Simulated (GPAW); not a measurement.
Crystal: LuH2.

```
CELL_PARAMETERS angstrom
0.00000 2.51650 2.51650
2.51650 0.00000 2.51650
2.51650 2.51650 0.00000
ATOMIC_POSITIONS crystal
Lu 0.00000 0.00000 0.00000
H 0.75000 0.75000 0.75000
H 0.25000 0.25000 0.25000
```

- Program: GPAW 26.7.0
- Task: single point
- Functional: PBE
- Potentials or basis: GPAW PAW data sets (gpaw-data 1.2.1)
- Cutoff: 800 eV
- Basis: pw
- k mesh: 9 × 9 × 9
- Occupations: fermi-dirac, width 0.05 eV
- Spin: no spin polarisation

On this cell: pressure -0.6 GPa; largest force zero by symmetry; band gap on the k mesh none (metal or under the smearing width).

The same run follows on a disturbed copy (atoms moved at random, drawn with an rms of 0.05 Å):

```
Lu H
1.0
     0.00000    2.51650    2.51650
     2.51650    0.00000    2.51650
     2.51650    2.51650    0.00000
Lu H
1 2
Direct
  0.99041 0.99416 0.01584
  0.75380 0.73408 0.77011
  0.23361 0.26464 0.24850
```

What changes?

The energy (extrapolated to zero smearing) moves by +5.7 meV/atom; pressure -0.5 GPa; largest force 0.333 eV/Å; band gap on the k mesh none (metal or under the smearing width).

Forces in eV/Å, atoms in the order of the input:
```
Lu   0.005 -0.057  0.137
H    0.065 -0.236  0.005
H   -0.070  0.293 -0.142
```

Stress tensor (GPa, compression positive):
```
-0.49 -0.46  1.71
-0.46 -0.57 -0.43
 1.71 -0.43 -0.50
```

Caveats: one-centre terms of the f shell are cut off.

Of two timed runs behind this (PBE single point; inputs of 3 atoms), the shorter needed 27 s of wall time and the longer 4.3 min, on one thread of Arm Neoverse V2. The hosts were shared with other jobs.
